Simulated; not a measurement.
# Two runs on PbSe

The cell is COD entry 9008695, as deposited and not checked against the literature; nothing was relaxed. The listed cell was then made from it by scaling, straining or moving an atom.

First run: DFT, PBE, all-electron PAW with datasets made for the crystal, scalar-relativistic.

Command: `dft run input.yaml --threads 1 --pin off --max-ram 2048MiB --backend cpu --events-out ev --progress --plain --runs-dir out` The run took 7.7 s on 1 thread of Intel(R) Xeon(R) 6975P-C (Granite Rapids), with other jobs on the host, peak memory 0.55 GiB.

```yaml
crystal:
  lattice:
    - [0.0, 3.06215, 3.06215]
    - [3.06215, 0.0, 3.06215]
    - [3.06215, 3.06215, 0.0]
  atoms:
    - { symbol: Pb, position: [0.0, 0.0, 0.0] }
    - { symbol: Se, position: [0.5047136816, 0.5047136816, 0.5047136816] }
kpoints:
  mp_grid: { grid: [9, 9, 9] }
scf:
  occupations: { method: fermi_dirac, width: 0.01 }
hamiltonian:
  xc: pbe
  pseudopotentials: { kind: all_electron, datasets: crystal }
output:
  forces: true
  stress: true
  eigenvalues: true
  efg: { contact_densities: true }
```

Result: converged; pressure 2.37 GPa; largest force 0.033 eV/Å; gap on the k mesh 0.70 eV (the mesh can miss the band edges); 9 SCF iterations.

No spin–orbit coupling, which matters for the heavy atoms here.

The input is then changed:

```diff
@@ -8,7 +8,8 @@
     - { symbol: Se, position: [0.5047136816, 0.5047136816, 0.5047136816] }
 kpoints:
-  mp_grid: { grid: [9, 9, 9] }
+  mp_grid: { grid: [7, 7, 7] }
 scf:
   occupations: { method: fermi_dirac, width: 0.01 }
+  lower_state_search: standard
 hamiltonian:
   xc: pbe
```

(1) Predict the outcome of the changed run.

Answers

(1) It converged; energy at zero smearing -0.9 meV/atom from the first run; pressure 2.33 GPa; largest force 0.031 eV/Å; gap on the k mesh 0.87 eV (the mesh can miss the band edges); 9 SCF iterations.
